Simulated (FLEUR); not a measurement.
# SnS2 (Berndtite-2T) under changes of volume

One of the cells (22.432 Å³/atom); the others are scaled copies at fixed shape and fractional positions:

```xyz
3
Lattice="3.6390 0.0000 0.0000 -1.8195 3.1515 0.0000 0.0000 0.0000 5.8680" Properties=species:S:1:pos:R:3 pbc="T T T"
Sn    0.0000    0.0000    0.0000
S     1.8195    1.0505    4.4010
S     0.0000    2.1010    1.4670
```

```yaml
Program: FLEUR MaX-R8.1 (later development tree)
Functional: PBEsol
Potentials_or_basis: all-electron
Basis: FLAPW
Kmax: 4.95 1/bohr
k_mesh: 8 × 8 × 5
Occupations: fermi-dirac, width 0.05 eV
Spin: no spin polarisation
```

| volume (Å³/atom) | energy over the lowest point (meV/atom) | gap on the mesh (eV) |
| --- | --- | --- |
| 21.086 | 35.13 | 1.51 |
| 21.535 | ? | ? |
| 21.983 | 6.76 | 1.42 |
| 22.432 | 0.98 | 1.37 |
| 22.880 | 0.00 | 1.33 |
| 23.329 | 3.32 | 1.29 |
| 23.778 | 10.47 | 1.25 |

Problem. What does the run at 21.535 Å³/atom give?

Solution. Energy over the lowest point 17.93 meV/atom; gap on the mesh 1.46 eV.

Worked out: A Birch-Murnaghan fit of order 3 (a polynomial in V^(-2/3)) to the other rows has its minimum at 22.75 Å³/atom with B0 = V·E''(V) = 80 GPa and B' = 4.8 at fixed shape and positions, which overstates the stiffness. It gives 17.91 meV/atom at 21.535 Å³/atom, against the run's 17.93. A straight line through the other rows of the gap, of slope -2.17 eV per unit of ln V, gives 1.46 eV, against the run's 1.46.

Energies are extrapolated to zero smearing.

Caveats: spin-orbit coupling is left out, which moves the levels of the heavy elements; an odd mesh through Γ misses points on the zone boundary, where band edges often lie; this functional lacks dispersion, which binds the layers, so the pressure and a relaxed spacing across them are unreliable.

Timing: 7 timed runs behind this (PBEsol equation of state; inputs of 3 atoms) took 65 to 97 s of wall time each (median 82 s), on 4 MPI ranks of Arm Neoverse V1. Launch command: `inpgen -f crystal.txt -profile fastHighL; mpirun -n 4 fleur_MPI -pe_per_kpt 1`. The hosts were shared with other jobs, which can slow a run.
